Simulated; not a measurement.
# Ionic part of the dielectric constant of GaN at 9 GPa, mode by mode

These are results of DFT PBE, scalar-relativistic, plane waves, PAW, not measurements. Cutoff 420 eV, 10×10×10 k-points (Γ-centred), fixed occupations. No spin polarisation. Phonons by linear response, acoustic sum rule imposed.

The structure is cubic, space group F-43m (No. 216). Conventional cell: a = 4.478 Å, b = 4.478 Å, c = 4.478 Å, α = 90.00°, β = 90.00°, γ = 90.00°. Ga (site symmetry -43m) has 4 N at 1.94 Å as nearest neighbours. N (site symmetry -43m) has 4 Ga at 1.94 Å as nearest neighbours.

Other phases may be more stable at this pressure. The run warned that the force constants aren't converged on this k mesh, so the frequencies and all that is formed from them are rough.

The primitive cell has V = 22.44 Å³ and ε∞,xx = 5.848. Each polar mode adds Δε = (4.92064×10⁷/V)·S/ν² along x, with S its oscillator strength in e²/amu, ν in cm⁻¹ and V in Å³.

Q: From these modes, find each Δε and ε0,xx.
```
ν (cm⁻¹) S_xx (e²/amu)
   554.1         0.6072
```

A:
```json
{"ν (cm⁻¹)": "554.1", "Δε": "4.34"}
```

The sum is 4.336, so ε0,xx = 10.18; the run's tensor has 10.18.

Q: Where do the longitudinal modes lie for a wave vector along x?

A: At 731 cm⁻¹. The Lyddane–Sachs–Teller product Π(ν_LO/ν_TO)² = 1.74 matches ε0/ε∞ = 1.74.

This zinc-blende form isn't the usual stable structure of the compound at low pressure.

Cost: 1 run of about 1 core-minutes, on Arm Neoverse V1 (shared hosts).